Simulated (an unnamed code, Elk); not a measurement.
## Where the states of AlPt lie

Space group Pm-3m (No. 221). a = 3.092 Å, b = 3.092 Å, c = 3.092 Å, α = 90.00°, β = 90.00°, γ = 90.00°
| atom | site | symmetry | x | y | z |
| --- | --- | --- | --- | --- | --- |
| Al | 1a | m-3m | 0.0000 | 0.0000 | 0.0000 |
| Pt | 1b | m-3m | 0.5000 | 0.5000 | 0.5000 |

The runs use the primitive cell with vectors (3.092, 0.000, 0.000), (0.000, 3.092, 0.000), (0.000, 0.000, 3.092) Å, to which the k mesh refers.

Structure from Materials Project entry mp-10903 (possibly hypothetical), not relaxed further.

Spin polarisation is left out, and whether a magnetic state lies lower isn't shown here.

No spin–orbit coupling, which matters for the heavy atoms here.

All numbers below come from Elk 11.2.3 with local patches, DFT, PBE, all-electron APW+lo, Dirac cores, scalar-relativistic bands.

Numerical set-up: a Γ-centred 11×11×11 k mesh, Fermi–Dirac smearing of 0.0272 eV, R·Kmax = 8 on the mean sphere radius, lmax = 10, no spin polarisation; Elk's stock basis has no local orbital for empty d or f shells, so empty levels can lie too high; the unnamed code's LAPW agrees with Elk's plain run of this crystal in finding no gap (where the two part, Elk's levels and gaps are left out).

States per eV and cell, averaged over 0.6 eV, from -11.9 to 6.4 eV, with energies (bin centres) from the Fermi level; empty bins are left out. The partial columns, the largest 5 alone, are parts inside the muffin-tin spheres by angular momentum, or the part between the spheres (interstitial), summed over atoms of an element.

```
E (eV)  total  Pt d  interstitial  Al p  Pt s  Pt p
 -11.7   0.01  0.00          0.01  0.00  0.00  0.00
 -11.1   0.10  0.00          0.05  0.00  0.03  0.00
 -10.5   0.17  0.00          0.08  0.00  0.05  0.00
 -10.0   0.23  0.00          0.11  0.01  0.06  0.01
  -9.4   0.30  0.01          0.14  0.01  0.07  0.02
  -8.8   0.39  0.03          0.18  0.01  0.08  0.02
  -8.2   0.58  0.08          0.26  0.02  0.10  0.03
  -7.6   1.04  0.32          0.41  0.03  0.07  0.05
  -7.1   0.69  0.27          0.25  0.02  0.02  0.03
  -6.5   0.78  0.30          0.28  0.05  0.07  0.04
  -5.9   1.92  0.97          0.58  0.12  0.14  0.06
  -5.3   2.19  1.43          0.53  0.09  0.04  0.06
  -4.8   1.72  1.21          0.37  0.06  0.00  0.05
  -4.2   2.67  1.99          0.46  0.08  0.04  0.06
  -3.6   3.40  2.64          0.49  0.08  0.06  0.08
  -3.0   2.78  2.17          0.38  0.05  0.03  0.10
  -2.4   1.04  0.75          0.17  0.02  0.02  0.06
  -1.9   0.42  0.26          0.08  0.01  0.01  0.04
  -1.3   0.39  0.25          0.07  0.01  0.02  0.03
  -0.7   1.08  0.71          0.17  0.05  0.08  0.05
  -0.1   0.78  0.41          0.17  0.05  0.05  0.07
   0.5   0.58  0.24          0.16  0.05  0.03  0.07
   1.0   0.52  0.17          0.16  0.04  0.03  0.07
   1.6   0.57  0.15          0.17  0.04  0.08  0.05
   2.2   0.76  0.18          0.23  0.04  0.11  0.07
   2.8   0.89  0.20          0.27  0.06  0.11  0.08
   3.3   0.91  0.20          0.29  0.08  0.08  0.09
   3.9   0.87  0.18          0.30  0.10  0.06  0.09
   4.5   0.81  0.15          0.30  0.11  0.04  0.09
   5.1   0.83  0.15          0.32  0.12  0.04  0.09
   5.7   1.01  0.18          0.41  0.15  0.08  0.07
   6.2   1.16  0.21          0.50  0.19  0.07  0.07
```

Which of the resolved shells contributes most within 0.3 eV of the Fermi level?

Pt d, with 48 % of all states there; Pt p follows with 10 %.

Where is the centre of the filled Pt d states between -15 eV and the top of the filled states?

-3.94 eV from the Fermi level.

Wall time of the runs with 2 atoms in the input: unnamed code, 12 s on one thread (processor not recorded). The times give a sense of scale. Some hosts were shared, so the times are rough. The unnamed code was a development build.
